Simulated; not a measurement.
Geometry optimisation: input, command and trajectory.

```yaml
crystal:
  lattice:
    - [5.36, 0.0, 0.0]
    - [0.0, 10.42, 0.0]
    - [0.0, 0.0, 4.08]
  atoms:
    - { symbol: Ti, position: [0.0, 0.0, 0.0] }
    - { symbol: Ti, position: [0.5, 0.5, 0.0] }
    - { symbol: Ti, position: [0.359, 0.132, 0.5] }
    - { symbol: Ti, position: [0.641, 0.868, 0.5] }
    - { symbol: Ti, position: [0.859, 0.368, 0.5] }
    - { symbol: Ti, position: [0.141, 0.632, 0.5] }
    - { symbol: Rh, position: [0.0, 0.5, 0.0] }
    - { symbol: Rh, position: [0.5, 0.0, 0.0] }
    - { symbol: Rh, position: [0.102, 0.228, 0.0] }
    - { symbol: Rh, position: [0.898, 0.772, 0.0] }
    - { symbol: Rh, position: [0.602, 0.272, 0.0] }
    - { symbol: Rh, position: [0.398, 0.728, 0.0] }
    - { symbol: Rh, position: [0.316, 0.39, 0.5] }
    - { symbol: Rh, position: [0.684, 0.61, 0.5] }
    - { symbol: Rh, position: [0.816, 0.11, 0.5] }
    - { symbol: Rh, position: [0.184, 0.89, 0.5] }
basis:
  ecutwfc: 420
kpoints:
  mp_grid: { grid: [4, 2, 4] }
hamiltonian:
  xc: pbe
scf:
  occupations: { method: gaussian, width: 0.1 }
  lower_state_search: "off"
output:
  forces: true
  stress: true
  eigenvalues: true
relax:
  adjacent_minimum: "off"
  f_tol: 0.04
  max_steps: 70
  cell: { stress_tol: 0.4 }
```

```bash
dft run input.yaml --threads 4 --pin off --max-ram 10240MiB --backend cpu --events-out ev --progress --plain --runs-dir out
```

Computed with an electronic-structure code, DFT PBE, scalar-relativistic, plane waves, PAW.

Of 5 frames 5 are shown, positions in Å and forces in eV/Å; the SCF threshold varies from step to step. Steps run on the plane waves of an earlier cell, with a Pulay correction in the pressure. The basis is chosen afresh for the last frame, the zero of the energies, and at times for earlier ones too; energy and pressure step there, also at an unchanged geometry.

```xyz
16
Lattice="5.3600 0.0000 0.0000 0.0000 10.4200 0.0000 0.0000 0.0000 4.0800" Properties=species:S:1:pos:R:3:forces:R:3 pbc="T T T" step=1 free_energy_over_end_meV_per_atom=45.03 pressure_GPa=7.74
Ti    0.0000    0.0000    0.0000    0.0000    0.0000    0.0000
Ti    2.6800    5.2100    0.0000    0.0000    0.0000    0.0000
Ti    1.9242    1.3754    2.0400   -0.9672    1.2023    0.0000
Ti    3.4358    9.0446    2.0400    0.9672   -1.2023    0.0000
Ti    4.6042    3.8346    2.0400   -0.9672   -1.2023    0.0000
Ti    0.7558    6.5854    2.0400    0.9672    1.2023    0.0000
Rh    0.0000    5.2100    0.0000    0.0000    0.0000    0.0000
Rh    2.6800    0.0000    0.0000    0.0000    0.0000    0.0000
Rh    0.5467    2.3758    0.0000    0.4388    0.6551    0.0000
Rh    4.8133    8.0442    0.0000   -0.4388   -0.6551    0.0000
Rh    3.2267    2.8342    0.0000    0.4388   -0.6551    0.0000
Rh    2.1333    7.5858    0.0000   -0.4388    0.6551    0.0000
Rh    1.6938    4.0638    2.0400    0.2022   -0.1759    0.0000
Rh    3.6662    6.3562    2.0400   -0.2022    0.1759    0.0000
Rh    4.3738    1.1462    2.0400    0.2022    0.1759    0.0000
Rh    0.9862    9.2738    2.0400   -0.2022   -0.1759    0.0000
16
Lattice="5.4531 0.0000 0.0000 0.0000 10.4561 0.0000 0.0000 0.0000 4.1859" Properties=species:S:1:pos:R:3:forces:R:3 pbc="T T T" step=2 free_energy_over_end_meV_per_atom=6.64 pressure_GPa=-3.19
Ti    0.0000    0.0000    0.0000    0.0000    0.0000    0.0000
Ti    2.7265    5.2281    0.0000    0.0000    0.0000    0.0000
Ti    1.9047    1.4946    2.0930   -0.2833    0.1020    0.0000
Ti    3.5484    8.9615    2.0930    0.2833   -0.1020    0.0000
Ti    4.6312    3.7335    2.0930   -0.2833   -0.1020    0.0000
Ti    0.8219    6.7226    2.0930    0.2833    0.1020    0.0000
Rh    0.0000    5.2281    0.0000    0.0000    0.0000    0.0000
Rh    2.7265    0.0000    0.0000    0.0000    0.0000    0.0000
Rh    0.6020    2.4353    0.0000    0.0439    0.1119    0.0000
Rh    4.8511    8.0208    0.0000   -0.0439   -0.1119    0.0000
Rh    3.3285    2.7928    0.0000    0.0439   -0.1119    0.0000
Rh    2.1245    7.6633    0.0000   -0.0439    0.1119    0.0000
Rh    1.6926    4.1118    2.0930    0.2361   -0.0372    0.0000
Rh    3.7605    6.3443    2.0930   -0.2361    0.0372    0.0000
Rh    4.4191    1.1163    2.0930    0.2361    0.0372    0.0000
Rh    1.0339    9.3398    2.0930   -0.2361   -0.0372    0.0000
16
Lattice="5.4022 0.0000 0.0000 0.0000 10.4293 0.0000 0.0000 0.0000 4.1677" Properties=species:S:1:pos:R:3:forces:R:3 pbc="T T T" step=3 free_energy_over_end_meV_per_atom=1.59 pressure_GPa=-0.20
Ti    0.0000    0.0000    0.0000    0.0000    0.0000    0.0000
Ti    2.7011    5.2147    0.0000    0.0000    0.0000    0.0000
Ti    1.8535    1.4969    2.0838   -0.1292    0.0326    0.0000
Ti    3.5487    8.9325    2.0838    0.1292   -0.0326    0.0000
Ti    4.5546    3.7178    2.0838   -0.1292   -0.0326    0.0000
Ti    0.8476    6.7115    2.0838    0.1292    0.0326    0.0000
Rh    0.0000    5.2147    0.0000    0.0000    0.0000    0.0000
Rh    2.7011    0.0000    0.0000    0.0000    0.0000    0.0000
Rh    0.5823    2.4465    0.0000   -0.0105    0.0190    0.0000
Rh    4.8199    7.9828    0.0000    0.0105   -0.0190    0.0000
Rh    3.2834    2.7682    0.0000   -0.0105   -0.0190    0.0000
Rh    2.1188    7.6612    0.0000    0.0105    0.0190    0.0000
Rh    1.6793    4.0974    2.0838    0.1844    0.0170    0.0000
Rh    3.7229    6.3320    2.0838   -0.1844   -0.0170    0.0000
Rh    4.3804    1.1173    2.0838    0.1844   -0.0170    0.0000
Rh    1.0218    9.3120    2.0838   -0.1844    0.0170    0.0000
16
Lattice="5.4080 0.0000 0.0000 0.0000 10.5161 0.0000 0.0000 0.0000 4.1235" Properties=species:S:1:pos:R:3:forces:R:3 pbc="T T T" step=4 free_energy_over_end_meV_per_atom=0.21 pressure_GPa=-0.22
Ti    0.0000    0.0000    0.0000    0.0000    0.0000    0.0000
Ti    2.7040    5.2580    0.0000    0.0000    0.0000    0.0000
Ti    1.8192    1.5131    2.0617    0.0291    0.0185    0.0000
Ti    3.5888    9.0030    2.0617   -0.0291   -0.0185    0.0000
Ti    4.5232    3.7449    2.0617    0.0291   -0.0185    0.0000
Ti    0.8848    6.7712    2.0617   -0.0291    0.0185    0.0000
Rh    0.0000    5.2580    0.0000    0.0000    0.0000    0.0000
Rh    2.7040    0.0000    0.0000    0.0000    0.0000    0.0000
Rh    0.5265    2.4924    0.0000    0.0200    0.0320    0.0000
Rh    4.8815    8.0237    0.0000   -0.0200   -0.0320    0.0000
Rh    3.2306    2.7656    0.0000    0.0200   -0.0320    0.0000
Rh    2.1775    7.7504    0.0000   -0.0200    0.0320    0.0000
Rh    1.6894    4.1328    2.0617   -0.0221   -0.0329    0.0000
Rh    3.7186    6.3833    2.0617    0.0221    0.0329    0.0000
Rh    4.3934    1.1252    2.0617   -0.0221    0.0329    0.0000
Rh    1.0146    9.3908    2.0617    0.0221   -0.0329    0.0000
16
Lattice="5.4080 0.0000 0.0000 0.0000 10.5161 0.0000 0.0000 0.0000 4.1235" Properties=species:S:1:pos:R:3:forces:R:3 pbc="T T T" step=5 free_energy_over_end_meV_per_atom=0.00 pressure_GPa=-0.22
Ti    0.0000    0.0000    0.0000    0.0000    0.0000    0.0000
Ti    2.7040    5.2580    0.0000    0.0000    0.0000    0.0000
Ti    1.8192    1.5131    2.0617    0.0292    0.0180    0.0000
Ti    3.5888    9.0030    2.0617   -0.0292   -0.0180    0.0000
Ti    4.5232    3.7449    2.0617    0.0292   -0.0180    0.0000
Ti    0.8848    6.7712    2.0617   -0.0292    0.0180    0.0000
Rh    0.0000    5.2580    0.0000    0.0000    0.0000    0.0000
Rh    2.7040    0.0000    0.0000    0.0000    0.0000    0.0000
Rh    0.5265    2.4924    0.0000    0.0196    0.0321    0.0000
Rh    4.8815    8.0237    0.0000   -0.0196   -0.0321    0.0000
Rh    3.2306    2.7656    0.0000    0.0196   -0.0321    0.0000
Rh    2.1775    7.7504    0.0000   -0.0196    0.0321    0.0000
Rh    1.6894    4.1328    2.0617   -0.0223   -0.0329    0.0000
Rh    3.7186    6.3833    2.0617    0.0223    0.0329    0.0000
Rh    4.3934    1.1252    2.0617   -0.0223    0.0329    0.0000
Rh    1.0146    9.3908    2.0617    0.0223   -0.0329    0.0000
```

It took 68 s on 4 threads of Intel(R) Xeon(R) Platinum 8488C (Sapphire Rapids) (shared host), peak memory 1.3 GiB.

The k mesh is coarse.